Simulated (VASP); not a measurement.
A run of VASP 6.6.1 is set up as follows.

The input INCAR:

```
SYSTEM = AlAs
  ALGO = Fast
  EDIFF = 1E-6
  ENCUT = 520
  GGA_COMPAT = .False.
  ISIF = 2
  ISMEAR = 0
  KPAR = 2
  LASPH = .True.
  LCHARG = .False.
  LORBIT = 11
  LREAL = .False.
  LSORBIT = .True.
  LWAVE = .False.
  MAGMOM = 0 0 0 0 0 0
  NELM = 80
  PREC = Accurate
  SIGMA = 0.02
```

Contents of KPOINTS:

```
k-points
0
Gamma
  6 6 6
  0 0 0
```

POSCAR

```
AlAs
1.0
    0.0000000000      2.8304000000      2.8304000000
    2.8304000000      0.0000000000      2.8304000000
    2.8304000000      2.8304000000      0.0000000000
As Al
1 1
Direct
    0.7500000000      0.7500000000      0.7500000000
    0.0000000000      0.0000000000      0.0000000000
```

The input KPOINTS_OPT:

```
path GXWKGLUWLK,UX
15
line-mode
reciprocal
 0.0000000000  0.0000000000  0.0000000000  G
 0.5000000000  0.0000000000  0.5000000000  X

 0.5000000000  0.0000000000  0.5000000000  X
 0.5000000000  0.2500000000  0.7500000000  W

 0.5000000000  0.2500000000  0.7500000000  W
 0.3750000000  0.3750000000  0.7500000000  K

 0.3750000000  0.3750000000  0.7500000000  K
 0.0000000000  0.0000000000  0.0000000000  G

 0.0000000000  0.0000000000  0.0000000000  G
 0.5000000000  0.5000000000  0.5000000000  L

 0.5000000000  0.5000000000  0.5000000000  L
 0.6250000000  0.2500000000  0.6250000000  U

 0.6250000000  0.2500000000  0.6250000000  U
 0.5000000000  0.2500000000  0.7500000000  W

 0.5000000000  0.2500000000  0.7500000000  W
 0.5000000000  0.5000000000  0.5000000000  L

 0.5000000000  0.5000000000  0.5000000000  L
 0.3750000000  0.3750000000  0.7500000000  K

 0.6250000000  0.2500000000  0.6250000000  U
 0.5000000000  0.0000000000  0.5000000000  X
```

Potentials or basis: VASP PAW LDA potentials, release 64 (As, Al).

Run with:

```sh
$ cat potpaw_LDA.64/As/POTCAR potpaw_LDA.64/Al/POTCAR > POTCAR
$ mpirun -np 2 vasp_ncl > vasp.out
```

(1) What does it give for the pressure?

Results:

(1) -0.9 GPa.

Time and hardware: the LDA band structure with spin-orbit coupling behind this (2 atoms in its input) took 2.4 min of wall time on 2 MPI ranks of Intel Xeon Platinum 8375C (Ice Lake). The host was shared with other jobs, which can slow a run.
